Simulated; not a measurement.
# CrAgS2 (R3m): a series of runs

One crystal, CrAgS2, is run at these levels: LDA; tasks: single point, equation of state.

Program: an electronic-structure code. These are calculated values, not measurements. Logs are shortened: lines on timing, memory, paths and dates and some standing lists are left out, and cuts for length are marked.

### Step 1. The structure

The structure is trigonal, space group R3m (No. 160). The conventional cell has a = 3.497 Å, b = 3.497 Å, c = 20.481 Å, α = 90.00°, β = 90.00°, γ = 120.00°. Ag (site symmetry 3m) has 4 S at 2.36 to 2.71 Å as nearest neighbours. Around Cr (site symmetry 3m) lie 6 S at 2.39 to 2.45 Å. S (site symmetry 3m) is surrounded by 3 Cr at 2.45 Å and 3 Ag at 2.71 Å. S (site symmetry 3m) has 1 Ag at 2.36 Å and 3 Cr at 2.39 Å as nearest neighbours.

### Step 2. Single point, LDA, collinear spin, ferromagnetic start, 16.99 Å³/atom (volume scaled by 0.94)

input.yaml reads:

```yaml
crystal:
  lattice:
    - [1.7130022283, 0.9890022976, 6.6876343642]
    - [-1.7130022283, 0.9890022976, 6.6876343642]
    - [0.0, -1.9780045953, 6.6876343642]
  atoms:
    - { symbol: Ag, position: [0.844, 0.844, 0.844] }
    - { symbol: Cr, position: [0.0, 0.0, 0.0], spin: 3.0 }
    - { symbol: S, position: [0.2659, 0.2659, 0.2659] }
    - { symbol: S, position: [0.7287, 0.7287, 0.7287] }
kpoints:
  mp_grid: { grid: [9, 9, 9] }
scf:
  occupations: { method: fermi_dirac, width: 0.05 }
hamiltonian:
  xc: lda
  pseudopotentials: { kind: all_electron, lapw: { basis_error: 0.002 } }
magnetization:
  spin_polarized: true
output:
  forces: true
  stress: true
  eigenvalues: true
```

Potentials or basis: all-electron LAPW, scalar-relativistic.

Run with:

```console
$ dft run input.yaml --threads 4 --pin off --max-ram 12288MiB --backend cpu --events-out ev --progress --plain --runs-dir out
```

Output:

```text
Warning: RAYON_NUM_THREADS=4 ignored (pool sized by the plan → 4); use --threads N
LAPW: plane waves up to 8.562 Å⁻¹, error target 2.0e-3 eV per atom; small_component_spin mean_spin; S in spheres of 1.004 Å, 14 of its electrons in bands, Dirac shells []; Cr in spheres of 1.309 Å, 14 of its electrons in bands, Dirac shells []; Ag in spheres of 1.309 Å, 29 of its electrons in bands, Dirac shells [] (how accurate: hamiltonian.pseudopotentials.lapw.basis_error, Limitations)
Engine: dft, x86_64-unknown-linux-gnu
Pseudopotentials: kind: all_electron
Pseudopotential: Ag, LAPW, valence charge 29, lapw/all_electron/scalar/gaussian/Ag, Koelling and Harmon's equation, gaussian nucleus
Pseudopotential: Cr, LAPW, valence charge 14, lapw/all_electron/scalar/gaussian/Cr, Koelling and Harmon's equation, gaussian nucleus
Pseudopotential: S, LAPW, valence charge 14, lapw/all_electron/scalar/gaussian/S, Koelling and Harmon's equation, gaussian nucleus
Functional definition: SPW92
  exchange = slater_x
  correlation = pw_c
Crystal: 4 atoms, lattice volume = 67.980 Å³
Basis set: ecut = 279.28230201574405 eV, 733 PW (Γ), FFT grids on a1−a3, a2−a3, a3, exchange–correlation at level 2
Bands: 45, of which v1, the nominal top of the filled ones, is band 36 counted from 1 (35 counted from 0)
Symmetry: 6 space group operations
Space group: R3m (ITA 160), of the structure as read, at distance tolerance 4.1e-5 Å
Magnetic group: BNS 160.65 (UNI 1295), of the structure as read, at distance tolerance 4.1e-5 Å
k-points: 85 of 729 (time reversal used)
Non-local potential: Ag, projectors of the file, none
Non-local potential: Cr, projectors of the file, none
Non-local potential: S, projectors of the file, none
Initial density: superposition of atomic densities (chi_scale 0.1, normalization cell, long waves kept (reshape's long-wave potential 0.12 eV rms))
Starting moments: Σ|m| = 3 μB on 1 of 4 sites
Initial wavefunctions: plane waves of lowest kinetic energy (no species holds an atomic orbital)
Functional: x = slater, c = lda
iter 1 solved again at ethr=4.73e-3 eV; its pass at ethr=1.00e-1 eV (dr2=3.36e0 eV) is discarded
SCF iter   1: F=—  HF=-194727.792803 eV  |F-HF|=—  |Δ(HF+E_count)|=         —  Δρ=2.59e-2 (↑2.25e-2 ↓2.59e-2)  dr2=3.37e0  dr2_m=1.21e-2  M=2.923 μB ∫|m|=2.981 μB  β_m=0.30  ethr=4.73e-3  ⟨swp⟩=2.0  Hψ=49750  notcnv=0
Mixer restart at iter 1: flushing history
preconditioner: auto → Kerker (q_TF=auto, 2.748 Å⁻¹)  [metal: Δε(μ)=0.015 eV  Ē_g=9.687 eV  σ=0.050 eV  W_gap=0.07  n_scr=28 (ndim 8)  ℏωp=24.3 eV  f_vac=0.033  D(μ)=0.93/eV (n_scr^D=2)]
spin=Collinear: Kerker preconditioning applied to the charge; magnetization (m = ρ↑ − ρ↓) channel mixes plain (no charge-response kernel on spin).
SCF iter   2: F=—  HF=-194727.463072 eV  |F-HF|=—  |Δ(HF+E_count)|=   3.30e-1  Δρ=1.55e-2 (↑1.17e-2 ↓1.55e-2)  dr2=1.40e0  dr2_m=1.24e-2  M=2.989 μB ∫|m|=3.083 μB  β_m=0.33  ethr=4.73e-3  ⟨swp⟩=2.1  Hψ=21611  notcnv=0
preconditioner: auto → Resta (q_TF=auto, 2.748 Å⁻¹)  ε∞=7.1  [insulator: Δε(μ)=0.190 eV  Ē_g=9.813 eV  σ=0.050 eV  W_gap=0.72  n_scr=28 (ndim 8)  ℏωp=24.3 eV  f_vac=0.029  D(μ)=0.21/eV (n_scr^D=0)  ε∞_Penn≈7.1]
spin=Collinear: Resta preconditioning applied to the charge; magnetization (m = ρ↑ − ρ↓) channel mixes plain (no charge-response kernel on spin).
SCF iter   3: F=—  HF=-194727.355108 eV  |F-HF|=—  |Δ(HF+E_count)|=   1.08e-1  Δρ=1.06e-2 (↑7.86e-3 ↓1.06e-2)  dr2=6.00e-1  dr2_m=5.78e-3  M=2.989 μB ∫|m|=3.097 μB  β_m=0.58  ethr=1.97e-3  ⟨swp⟩=2.0  Hψ=21593  notcnv=0
iter 4 solved again at ethr=1.70e-5 eV; its pass at ethr=8.44e-4 eV (dr2=1.21e-2 eV) is discarded
SCF iter   4: F=—  HF=-194727.305362 eV  |F-HF|=—  |Δ(HF+E_count)|=   4.97e-2  Δρ=1.74e-3 (↑1.58e-3 ↓1.74e-3)  dr2=1.21e-2  dr2_m=1.80e-4  M=2.989 μB ∫|m|=3.130 μB  β_m=0.68  ethr=1.70e-5  ⟨swp⟩=2.0  Hψ=38379  notcnv=0
SCF iter   5: F=—  HF=-194727.308531 eV  |F-HF|=—  |Δ(HF+E_count)|=         —  Δρ=1.22e-3 (↑1.22e-3 ↓1.08e-3)  dr2=9.55e-3  dr2_m=1.39e-5  M=2.986 μB ∫|m|=3.126 μB  β_m=0.53  ethr=1.70e-5  ⟨swp⟩=2.4  Hψ=21552  notcnv=0
the basis was enlarged: its passes take 492.3 KiB over the memory plan, 4 of 4 planned eigensolver slots
SCF iter   6: F=—  HF=-194727.303596 eV  |F-HF|=—  |Δ(HF+E_count)|=   4.94e-3  Δρ=4.57e-4 (↑4.39e-4 ↓4.57e-4)  dr2=8.39e-4  dr2_m=1.11e-6  M=2.987 μB ∫|m|=3.129 μB  β_m=0.67  ethr=1.34e-5  ⟨swp⟩=2.0  Hψ=20846  notcnv=0
SCF iter   7: F=—  HF=-194727.303544 eV  |F-HF|=—  |Δ(HF+E_count)|=   5.20e-5  Δρ=1.45e-4 (↑1.45e-4 ↓1.41e-4)  dr2=7.48e-5  dr2_m=1.54e-7  M=2.987 μB ∫|m|=3.129 μB  β_m=0.83  ethr=1.18e-6  ⟨swp⟩=2.0  Hψ=20845  notcnv=0
SCF iter   8: F=—  HF=-194727.303553 eV  |F-HF|=—  |Δ(HF+E_count)|=   8.63e-6  Δρ=4.13e-5 (↑3.85e-5 ↓4.13e-5)  dr2=1.54e-5  dr2_m=1.40e-8  M=2.987 μB ∫|m|=3.129 μB  β_m=0.86  ethr=1.05e-7  ⟨swp⟩=2.0  Hψ=20845  notcnv=0
SCF iter   9: F=—  HF=-194727.303548 eV  |F-HF|=—  |Δ(HF+E_count)|=   5.18e-6  Δρ=1.59e-5 (↑1.59e-5 ↓1.35e-5)  dr2=1.08e-6  dr2_m=4.07e-9  M=2.987 μB ∫|m|=3.129 μB  β_m=0.84  ethr=2.16e-8  ⟨swp⟩=2.0  Hψ=20845  notcnv=0
SCF iter  10: F=—  HF=-194727.303547 eV  |F-HF|=—  |Δ(HF+E_count)|=   1.20e-7  Δρ=7.05e-6 (↑7.05e-6 ↓6.77e-6)  dr2=2.56e-7  dr2_m=1.78e-10  M=2.987 μB ∫|m|=3.129 μB  β_m=0.90  ethr=1.53e-9  ⟨swp⟩=2.0  Hψ=20849  notcnv=0
SCF iter  11: F=—  HF=-194727.303547 eV  |F-HF|=—  |Δ(HF+E_count)|=   9.96e-8  Δρ=1.78e-6 (↑1.69e-6 ↓1.78e-6)  dr2=1.06e-8  dr2_m=2.21e-11  M=2.987 μB ∫|m|=3.129 μB  β_m=0.95  ethr=3.61e-10  ⟨swp⟩=2.0  Hψ=20845  notcnv=0
SCF iter  12: F=-194727.303547 eV  HF=-194727.303547 eV  |F-HF|=9.37e-9  |Δ(HF+E_count)|=  8.73e-10  Δρ=7.96e-7 (↑7.96e-7 ↓6.70e-7)  dr2=3.33e-9  dr2_m=6.04e-12  M=2.987 μB ∫|m|=3.129 μB  ethr=1.49e-11  ⟨swp⟩=2.0  Hψ=20848  notcnv=0
SCF 1 converged in 12 iterations: F = -194727.303547 eV  dr2 = 3.33e-9
SCF converged after 12 iterations
Magnetization: 2.9869 μB (36.9934 up, 34.0066 down)
Absolute magnetization: 3.1292 μB (∫|ρ↑−ρ↓|)
Spin contamination: 0.0521 ħ² per cell (⟨S²⟩ above its minimum at these occupations)
Per-site moments (μB) at R_I (Å): [(0.03230589162923536, 1.309088553376507), (2.7893004204486616, 1.309088553376507), (0.008104801443465703, 1.0041641387301203), (-0.027893437315620773, 1.0041641387301203)]
Free energy (F): -194727.303547 eV
Harris-Foulkes:  -194727.303547 eV  (|F-HF|=9.37e-9)
Internal energy: -194727.301020 eV  (E = F + TS)
E sigma→0 (E₀):  -194727.302284 eV
Entropy (-TS):   -0.002527 eV (-0.632 meV/atom)
Fermi energy:    12.212577 eV
--- Per-component energies (eV) ---
  E_band       = -6366.785024
  E_kinetic    = 201664.092050
  E_xc         = -6536.367942
  E_electrostatic = -389855.025129  (all electrons and nuclei)
  E_smearing   = -0.002527  (= −TS)
  E_closure    = 0.000000  (closes the sum)
  E_atoms      = -194701.901269  (free atoms, spherical and without spin; not in F)
  Σ components = -194727.303547   (vs F -194727.303547, Δ=0.00e0)
  Basis errors (estimates in eV, not in F): energy 7.5e-4 per atom: plane waves 6.5e-4 (3.8e-4 summed), levels above the bands 3.2e-76, relativity 5.7e-9, radial functions 9.9e-5, core shells 9.7e-8; eigenvalues (radial functions only) 3.8e-6; not estimated: angular momenta, meshes, grids; target (lapw.basis_error) 2.0e-3; muffin-tin radii S 1.004 Å, Cr 1.309 Å, Ag 1.309 Å
--- Forces (eV/Å), atoms counted from 1 ---
  atom   1  Ag     0.00000000    -0.00000000     0.55959365
  atom   2  Cr     0.00000000     0.00000000    -0.13849890
  atom   3  S      0.00000000    -0.00000000     0.06151387
  atom   4  S      0.00000000     0.00000000    -0.48259596
  max |Σ_I F_I| component: 1.27e-5 eV/Å
--- Stress (GPa, compression-positive) ---
       -1.548782      -0.000000      -0.000000
       -0.000000      -1.548782      -0.000000
       -0.000000      -0.000000      -1.503257
  P = ⅓ Tr σ = -1.5336 GPa (-15.336 kbar)
--- Band table (eV; the first three rows and the last of 170) ---
  k-point 0 ↑: bands = ["-343.0540", "-343.0540", "-343.0154", "-343.0154", "-343.0131", "-192.6440", "-192.5519", "-138.3568", "-138.3329", "-138.3329", "-138.2722", "-138.2332", "-138.2332", "-79.3852", "-59.9092", "-43.0380", "-42.9130", "-42.9130", "-31.6281", "-31.5891", "-31.5891", "-2.5951", "-1.0036", "5.0759", "6.8499", "7.5869", "7.5869", "7.9516", "7.9516", "8.3519", "8.3519", "10.4495", "10.7335", "10.7335", "10.8906", "11.8100", "11.8100", "14.1386", "14.3498", "14.3498", "17.6098", "19.8481", "20.0943", "20.0943", "21.9546"]
  k-point 1 ↑: bands = ["-343.0540", "-343.0540", "-343.0154", "-343.0154", "-343.0131", "-192.6440", "-192.5519", "-138.3568", "-138.3329", "-138.3329", "-138.2722", "-138.2332", "-138.2332", "-79.3851", "-59.9089", "-43.0378", "-42.9147", "-42.9135", "-31.6274", "-31.5937", "-31.5902", "-2.4520", "-0.9556", "5.2374", "6.8999", "7.4796", "7.5890", "7.7375", "7.9661", "8.1680", "8.4265", "10.2522", "10.4920", "10.6802", "11.0281", "11.5653", "11.9829", "13.7246", "14.2071", "14.7134", "18.2430", "19.7266", "20.1811", "20.5543", "20.8697"]
  k-point 2 ↑: bands = ["-343.0540", "-343.0540", "-343.0154", "-343.0154", "-343.0131", "-192.6440", "-192.5519", "-138.3568", "-138.3329", "-138.3329", "-138.2722", "-138.2332", "-138.2332", "-79.3849", "-59.9081", "-43.0374", "-42.9190", "-42.9146", "-31.6256", "-31.6052", "-31.5930", "-2.0526", "-0.8332", "5.6451", "6.8488", "7.0399", "7.4472", "7.5328", "8.0371", "8.0933", "8.5675", "9.2394", "10.1766", "10.7040", "11.1586", "11.6204", "12.0659", "13.0867", "13.9979", "15.4822", "18.2486", "19.1384", "20.2808", "20.7133", "21.5049"]
  k-point 84 ↓: bands = ["-343.0515", "-343.0515", "-343.0128", "-343.0128", "-343.0042", "-192.6428", "-192.5647", "-138.3547", "-138.3331", "-138.3331", "-138.2839", "-138.2521", "-138.2521", "-79.3731", "-57.1867", "-43.0179", "-42.9057", "-42.9045", "-29.0198", "-28.9247", "-28.9205", "-2.1616", "-1.1637", "5.9809", "7.2798", "7.5569", "7.7346", "7.9442", "8.0258", "8.1838", "9.4715", "9.5723", "10.6764", "11.0980", "13.0598", "13.3311", "13.9053", "14.8751", "15.5761", "16.3800", "18.0314", "19.2975", "20.4212", "21.1501", "21.5081"]
```

Run time: 4.6 min. Hardware: 4 threads of AMD EPYC (Zen 3), shared host; peak memory 1 GiB.

Results:

```
Free energy            : -194727.3035 eV
Pressure               : -1.5 GPa
Largest force          : 0.560 eV/Å
Band gap on the k mesh : 0.19 eV, indirect (least direct gap 0.38 eV)
Net moment             : 2.99 μB per cell
Absolute moment        : 3.13 μB per cell
Site moments           : Ag +0.03; Cr +2.79; S +0.01, -0.03 μB
```

Caveat: an odd mesh through Γ misses points on the zone boundary, where band edges often lie; a cell with one magnetic atom can't hold antiferromagnetic order, which such compounds often take.

### Step 3. Single point, LDA, collinear spin, ferromagnetic start, 17.36 Å³/atom (volume scaled by 0.96)

input.yaml, as its differences from that of step 2:

```diff
@@ -2,5 +2,5 @@
   lattice:
-    - [1.7130022283, 0.9890022976, 6.6876343642]
-    - [-1.7130022283, 0.9890022976, 6.6876343642]
-    - [0.0, -1.9780045953, 6.6876343642]
+    - [1.7250660218, 0.995967332, 6.7347319326]
+    - [-1.7250660218, 0.995967332, 6.7347319326]
+    - [0.0, -1.9919346641, 6.7347319326]
   atoms:
```

Potentials or basis: all-electron LAPW, scalar-relativistic.

Run with:

```console
$ dft run input.yaml --threads 4 --pin off --max-ram 12288MiB --backend cpu --events-out ev --progress --plain --runs-dir out
```

It took 4.5 min on 4 threads of AMD EPYC (Zen 3), shared host; peak memory 1 GiB.

It converged, with:

| Property | Result |
| --- | --- |
| Free energy | -194727.2802 eV |
| Pressure | -3.6 GPa |
| Largest force | 0.537 eV/Å |
| Band gap on the k mesh | 0.28 eV, indirect (least direct gap 0.48 eV) |
| Net moment | 2.99 μB per cell |
| Absolute moment | 3.16 μB per cell |
| Site moments | Ag +0.03; Cr +2.82; S +0.00, -0.03 μB |

Caveat: an odd mesh through Γ misses points on the zone boundary, where band edges often lie; a cell with one magnetic atom can't hold antiferromagnetic order, which such compounds often take.

### Step 4. Single point, LDA, collinear spin, ferromagnetic start, 17.72 Å³/atom (volume scaled by 0.98)

input.yaml, as its differences from that of step 3:

```diff
@@ -2,5 +2,5 @@
   lattice:
-    - [1.7250660218, 0.995967332, 6.7347319326]
-    - [-1.7250660218, 0.995967332, 6.7347319326]
-    - [0.0, -1.9919346641, 6.7347319326]
+    - [1.7369634048, 1.0028362893, 6.7811798275]
+    - [-1.7369634048, 1.0028362893, 6.7811798275]
+    - [0.0, -2.0056725787, 6.7811798275]
   atoms:
```

Run with:

```console
$ dft run input.yaml --threads 4 --pin off --max-ram 12288MiB --backend cpu --events-out ev --progress --plain --runs-dir out
```

Wall time 4.6 min (4 threads of AMD EPYC (Zen 3), shared host); peak memory 1 GiB.

Results (log left out):

| Quantity | Value |
| --- | --- |
| Free energy | -194727.2393 eV |
| Pressure | -5.4 GPa |
| Largest force | 0.588 eV/Å |
| Band gap on the k mesh | 0.36 eV, indirect (least direct gap 0.57 eV) |
| Net moment | 3.00 μB per cell |
| Absolute moment | 3.18 μB per cell |
| Site moments | Ag +0.03; Cr +2.85; S -0.01, -0.04 μB |

Caveat: an odd mesh through Γ misses points on the zone boundary, where band edges often lie; a cell with one magnetic atom can't hold antiferromagnetic order, which such compounds often take.

### Step 5. Single point, LDA, collinear spin, ferromagnetic start, 18.08 Å³/atom

input.yaml, as its differences from that of step 4:

```diff
@@ -2,5 +2,5 @@
   lattice:
-    - [1.7369634048, 1.0028362893, 6.7811798275]
-    - [-1.7369634048, 1.0028362893, 6.7811798275]
-    - [0.0, -2.0056725787, 6.7811798275]
+    - [1.7487, 1.0096124157, 6.827]
+    - [-1.7487, 1.0096124157, 6.827]
+    - [0.0, -2.0192248315, 6.827]
   atoms:
```

Run with:

```console
$ dft run input.yaml --threads 4 --pin off --max-ram 12288MiB --backend cpu --events-out ev --progress --plain --runs-dir out
```

Wall time 4.7 min (4 threads of AMD EPYC (Zen 3), shared host); peak memory 1 GiB.

Results (log left out):

```
Free energy            : -194727.1827 eV
Pressure               : -7.1 GPa
Largest force          : 0.636 eV/Å
Band gap on the k mesh : 0.44 eV, indirect (least direct gap 0.65 eV)
Net moment             : 3.00 μB per cell
Absolute moment        : 3.21 μB per cell
Site moments           : Ag +0.02; Cr +2.88; S -0.01, -0.05 μB
```

Caveat: an odd mesh through Γ misses points on the zone boundary, where band edges often lie; a cell with one magnetic atom can't hold antiferromagnetic order, which such compounds often take.

### Step 6. Single point, LDA, collinear spin, ferromagnetic start, 18.44 Å³/atom (volume scaled by 1.02)

input.yaml, as its differences from that of step 5:

```diff
@@ -2,5 +2,5 @@
   lattice:
-    - [1.7487, 1.0096124157, 6.827]
-    - [-1.7487, 1.0096124157, 6.827]
-    - [0.0, -2.0192248315, 6.827]
+    - [1.7602811322, 1.0162987855, 6.8722132382]
+    - [-1.7602811322, 1.0162987855, 6.8722132382]
+    - [0.0, -2.0325975711, 6.8722132382]
   atoms:
```

Potentials or basis: all-electron LAPW, scalar-relativistic.

Run with:

```console
$ dft run input.yaml --threads 4 --pin off --max-ram 12288MiB --backend cpu --events-out ev --progress --plain --runs-dir out
```

Run time: 4.2 min. Hardware: 4 threads of AMD EPYC (Zen 3), shared host; peak memory 0.95 GiB.

The run converged. Its results:

| Property | Result |
| --- | --- |
| Free energy | -194727.1121 eV |
| Pressure | -8.5 GPa |
| Largest force | 0.680 eV/Å |
| Band gap on the k mesh | 0.51 eV, indirect (least direct gap 0.67 eV) |
| Net moment | 3.00 μB per cell |
| Absolute moment | 3.24 μB per cell |
| Site moments | Ag +0.02; Cr +2.91; S -0.02, -0.05 μB |

Caveat: an odd mesh through Γ misses points on the zone boundary, where band edges often lie; a cell with one magnetic atom can't hold antiferromagnetic order, which such compounds often take.

### Step 7. Single point, LDA, collinear spin, ferromagnetic start, 18.80 Å³/atom (volume scaled by 1.04)

input.yaml, as its differences from that of step 6:

```diff
@@ -2,5 +2,5 @@
   lattice:
-    - [1.7602811322, 1.0162987855, 6.8722132382]
-    - [-1.7602811322, 1.0162987855, 6.8722132382]
-    - [0.0, -2.0325975711, 6.8722132382]
+    - [1.7717118495, 1.0228983132, 6.9168392499]
+    - [-1.7717118495, 1.0228983132, 6.9168392499]
+    - [0.0, -2.0457966265, 6.9168392499]
   atoms:
```

Run with:

```console
$ dft run input.yaml --threads 4 --pin off --max-ram 12288MiB --backend cpu --events-out ev --progress --plain --runs-dir out
```

It took 4.1 min on 4 threads of AMD EPYC (Zen 3), shared host; peak memory 0.94 GiB.

The run converged. Its results:

| Property | Result |
| --- | --- |
| Free energy | -194727.0293 eV |
| Pressure | -9.8 GPa |
| Largest force | 0.722 eV/Å |
| Band gap on the k mesh | 0.58 eV, indirect (least direct gap 0.68 eV) |
| Net moment | 3.00 μB per cell |
| Absolute moment | 3.27 μB per cell |
| Site moments | Ag +0.02; Cr +2.94; S -0.03, -0.06 μB |

Caveat: an odd mesh through Γ misses points on the zone boundary, where band edges often lie; a cell with one magnetic atom can't hold antiferromagnetic order, which such compounds often take.

### Step 8. Single point, LDA, collinear spin, ferromagnetic start, 19.16 Å³/atom (volume scaled by 1.06)

input.yaml, as its differences from that of step 7:

```diff
@@ -2,5 +2,5 @@
   lattice:
-    - [1.7717118495, 1.0228983132, 6.9168392499]
-    - [-1.7717118495, 1.0228983132, 6.9168392499]
-    - [0.0, -2.0457966265, 6.9168392499]
+    - [1.7829969426, 1.0294137647, 6.9608967387]
+    - [-1.7829969426, 1.0294137647, 6.9608967387]
+    - [0.0, -2.0588275296, 6.9608967387]
   atoms:
```

Run with:

```console
$ dft run input.yaml --threads 4 --pin off --max-ram 12288MiB --backend cpu --events-out ev --progress --plain --runs-dir out
```

It took 4 min on 4 threads of AMD EPYC (Zen 3), shared host; peak memory 0.94 GiB.

The run converged. Its results:

```yaml
Free_energy: -194726.9356 eV
Pressure: -10.9 GPa
Largest_force: 0.761 eV/Å
Band_gap_on_the_k_mesh: 0.58 eV, indirect (least direct gap 0.68 eV)
Net_moment: 3.00 μB per cell
Absolute_moment: 3.30 μB per cell
Site_moments: Ag +0.01; Cr +2.96; S -0.03, -0.07 μB
```

Caveat: an odd mesh through Γ misses points on the zone boundary, where band edges often lie; a cell with one magnetic atom can't hold antiferromagnetic order, which such compounds often take.

### Step 9. Equation of state, LDA, collinear spin, ferromagnetic start

Potentials or basis: all-electron LAPW, scalar-relativistic.

No new run: the results of the series are fitted here.

Results:

| Item | Value |
| --- | --- |
| Equilibrium volume | 16.75 Å³/atom (rough: see the caveat) |
| Bulk modulus at fixed shape and positions | 111 GPa (rough) |

Energy against volume, from the lowest point:
```
volume (Å³/atom)  energy (meV/atom)
          16.995               0.00
          17.357               5.83
          17.718              16.07
          18.080              30.22
          18.441              47.85
          18.803              68.57
          19.164              91.99
```

Caveat: the minimum lies near or beyond the end of the volumes run; the cell was scaled at fixed shape and fractional positions, which overstates the stiffness of a crystal with free parameters, most of all of layers and chains.
